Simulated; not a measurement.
The elements of this relaxed trial crystal are hidden behind letters.

```
lattice vectors (Å)
   4.9792    0.0000    0.0000
  -2.4896    4.3121    0.0000
   0.0000    0.0000    5.8880
fractional positions
X 0.3333 0.6667 0.5000
X 0.6667 0.3333 0.5000
Z 0.0000 0.0000 0.0000
Q 0.3333 0.6667 0.1200
Q 0.3333 0.6667 0.8800
Q 0.6667 0.3333 0.8800
Q 0.6667 0.3333 0.1200
```

Computed with DFT PBE, scalar-relativistic, plane waves, PAW. Cutoff 420 eV, Γ-centred 12×12×6 mesh (7-atom cell), Gaussian smearing of 0.10 eV, collinear spin.

* Space group: P6/mmm (No. 191)
* Conventional cell: a = 4.979 Å, c = 5.888 Å
* Volume per atom: 18.06 Å³
* Density: 4.34 g/cm³
* Formation energy: −0.19 eV/atom
* Gap on the 12×12×6 mesh of the 7-atom cell: 0 eV (a metal)
* Net moment per atom: 0.14 μB

Energies are uncorrected and count from the elements' standard states at the same level.

Q: X is an s-block element of period 5, Z is a d-block element of period 5 and Q is a p-block element of period 2. Which elements are they?

A: X = Sr, Z = Zr, Q = O, so the formula is Sr2ZrO4. Density times volume gives a mean mass of 4.34 × 18.06/1.6605 = 47.2 u per atom, and this set has 47.2 u. Around Sr lie 2 O at 2.24 Å; Zr is surrounded by 12 O at 2.96 Å; around O lie 1 O at 1.41 Å, 1 Sr at 2.24 Å, 3 O at 2.87 Å and 3 Zr at 2.96 Å. Other sets within the hints have nearly the same mass, so mass alone doesn't settle it; this one was computed.

Another magnetic order may lie lower. A structure relaxed within its symmetry needn't be a true minimum. Another cell of Sr2ZrO4 relaxed alike but without spin, in I4/mmm (a Materials Project cell), lies 2.91 eV/atom lower, so this cell isn't the stable form at this level.

Wall times with 7 atoms in the input, where recorded: PBE single point (2 runs), 6.9 to 25 s each; PBE cell relaxation (3 runs), 34 s to 7.4 min each. They ran on one thread of Arm Neoverse V1. Launch command: `dft run input.yaml --threads 1 --pin off --max-ram 2560MiB --backend cpu --events-out ev --progress --plain --runs-dir out`. This isn't a like-for-like benchmark. The hosts were shared, so the times are rough. The program was a development build.
